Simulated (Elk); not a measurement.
# Band table of a virtual crystal with nuclear charges 48.30, 8.00

```
cell (Å)
  0.0000 2.3495 2.3495
  2.3495 0.0000 2.3495
  2.3495 2.3495 0.0000
atom  nuclear charge  fractional position
  1  48.30  0.0000 0.0000 0.0000
  2  8.00  0.5000 0.5000 0.5000
```

The cell is entry 1011003 of the Crystallography Open Database, unrelaxed.

All numbers are PBEsol results (scalar-relativistic) from Elk 11.2.3 (with local patches), with a Γ-centred 12×12×12 k mesh, Fermi–Dirac smearing of 0.054 eV, R·Kmax = 7.5, lmax = 8, sphere radii Z=48.30 2.49, O 1.72 bohr, no spin polarisation. Methods: all-electron APW+lo with Dirac cores.

This run: nuclear charge of Cd moved to 48.3.

Fractional nuclear charges stand for the mean of neighbouring elements (virtual-crystal approximation).

Elk's basis wasn't converged run by run.

Path points, in fractions of the reciprocal vectors: Γ (0.000, 0.000, 0.000), X (0.500, 0.000, 0.500), U (0.625, 0.250, 0.625), K (0.375, 0.375, 0.750), L (0.500, 0.500, 0.500), W (0.500, 0.250, 0.750). The distance column jumps between branches of the path. Levels in eV from the Fermi level; bands 4 to 15, counted from the lowest band of the run. The gap is zero.

```
# k(1/Å) point b4 b5 b6 b7 b8 b9 b10 b11 b12 b13 b14 b15
0.000 Γ -20.47 -11.37 -11.37 -11.37 -11.11 -11.11 -4.51 -4.51 -4.51 -4.09 11.27 13.29
0.191 - -20.42 -11.39 -11.35 -11.35 -11.19 -11.10 -5.28 -4.54 -4.54 -3.05 10.55 12.17
0.382 - -20.28 -11.44 -11.37 -11.29 -11.29 -11.07 -5.92 -4.61 -4.61 -1.69 9.55 10.32
0.573 - -20.11 -11.52 -11.50 -11.19 -11.19 -11.02 -6.35 -4.77 -4.77 -0.42 7.88 8.72
0.764 - -19.96 -11.61 -11.43 -11.06 -11.06 -10.97 -6.67 -5.00 -5.00 0.43 6.04 8.10
0.955 - -19.86 -11.69 -11.10 -10.92 -10.92 -10.92 -7.04 -5.26 -5.26 0.51 5.18 7.67
1.146 - -19.81 -11.74 -10.89 -10.81 -10.81 -10.62 -7.46 -5.46 -5.46 0.13 5.06 7.42
1.337 X -19.80 -11.76 -10.88 -10.77 -10.77 -10.36 -7.69 -5.54 -5.54 -0.07 5.10 7.34
1.495 - -19.79 -11.74 -10.93 -10.82 -10.78 -10.40 -7.58 -5.69 -5.42 0.16 5.10 6.91
1.652 - -19.75 -11.70 -11.08 -10.96 -10.80 -10.50 -7.29 -6.03 -5.09 0.78 5.11 6.01
1.810 U -19.70 -11.67 -11.27 -11.12 -10.85 -10.62 -6.87 -6.41 -4.64 1.59 4.95 5.14
2.629 K -19.70 -11.67 -11.27 -11.12 -10.85 -10.62 -6.87 -6.41 -4.64 1.59 4.95 5.14
2.806 - -19.66 -11.68 -11.46 -11.29 -10.91 -10.72 -6.75 -6.34 -4.10 2.59 3.76 5.25
2.983 - -19.68 -11.72 -11.58 -11.42 -10.99 -10.77 -6.98 -5.81 -3.68 2.43 3.86 5.50
3.161 - -19.77 -11.70 -11.62 -11.48 -11.08 -10.82 -7.05 -5.34 -3.48 1.32 5.11 5.97
3.338 - -19.93 -11.61 -11.56 -11.49 -11.17 -10.90 -6.95 -4.98 -3.54 0.20 6.59 6.71
3.515 - -20.12 -11.47 -11.46 -11.44 -11.25 -11.01 -6.64 -4.74 -3.81 -0.92 7.75 8.30
3.692 - -20.30 -11.42 -11.37 -11.31 -11.29 -11.10 -6.08 -4.60 -4.14 -2.06 9.05 10.17
3.870 - -20.42 -11.38 -11.36 -11.35 -11.16 -11.12 -5.30 -4.53 -4.41 -3.19 10.48 12.03
4.047 Γ -20.47 -11.37 -11.37 -11.37 -11.11 -11.11 -4.51 -4.51 -4.51 -4.09 11.27 13.29
4.240 - -20.42 -11.39 -11.35 -11.35 -11.14 -11.14 -5.40 -4.44 -4.44 -3.11 10.26 12.60
4.433 - -20.27 -11.45 -11.37 -11.37 -11.17 -11.17 -6.31 -4.22 -4.22 -1.94 8.32 11.35
4.626 - -20.06 -11.57 -11.50 -11.50 -11.10 -11.10 -7.00 -3.95 -3.95 -0.86 6.46 10.08
4.819 - -19.84 -11.74 -11.64 -11.64 -11.00 -11.00 -7.41 -3.68 -3.68 0.02 5.00 9.04
5.012 - -19.66 -11.91 -11.74 -11.74 -10.91 -10.91 -7.61 -3.48 -3.48 0.58 4.09 8.36
5.205 L -19.60 -11.97 -11.78 -11.78 -10.89 -10.89 -7.65 -3.41 -3.41 0.76 3.79 8.12
5.363 - -19.60 -11.93 -11.75 -11.74 -10.89 -10.89 -7.62 -3.67 -3.48 1.06 3.70 7.71
5.520 - -19.62 -11.84 -11.66 -11.63 -10.89 -10.89 -7.53 -4.31 -3.69 1.80 3.43 6.91
5.678 - -19.64 -11.73 -11.52 -11.51 -10.88 -10.84 -7.34 -5.06 -4.06 2.75 3.03 6.20
5.835 - -19.66 -11.61 -11.44 -11.40 -10.85 -10.72 -7.06 -5.74 -4.57 2.63 3.78 5.71
5.993 - -19.68 -11.50 -11.41 -11.36 -10.79 -10.56 -6.67 -6.22 -5.12 2.35 4.78 5.44
6.150 W -19.68 -11.41 -11.41 -11.41 -10.77 -10.49 -6.41 -6.41 -5.46 2.24 5.35 5.35
6.318 - -19.70 -11.57 -11.33 -11.22 -10.77 -10.48 -6.83 -6.04 -5.46 1.79 5.18 5.70
6.485 - -19.74 -11.67 -11.13 -11.01 -10.77 -10.45 -7.25 -5.76 -5.49 0.91 5.11 6.24
6.652 - -19.79 -11.74 -10.94 -10.84 -10.77 -10.40 -7.57 -5.60 -5.53 0.20 5.10 6.92
6.819 X -19.80 -11.76 -10.88 -10.77 -10.77 -10.36 -7.69 -5.54 -5.54 -0.07 5.10 7.34
```

The Elk run behind this (2 atoms in its input) took 27 s of wall time on one thread of Intel Xeon Platinum 8375C (Ice Lake). The command was `OMP_NUM_THREADS=1 elk`. The host was shared, so the time is rough.
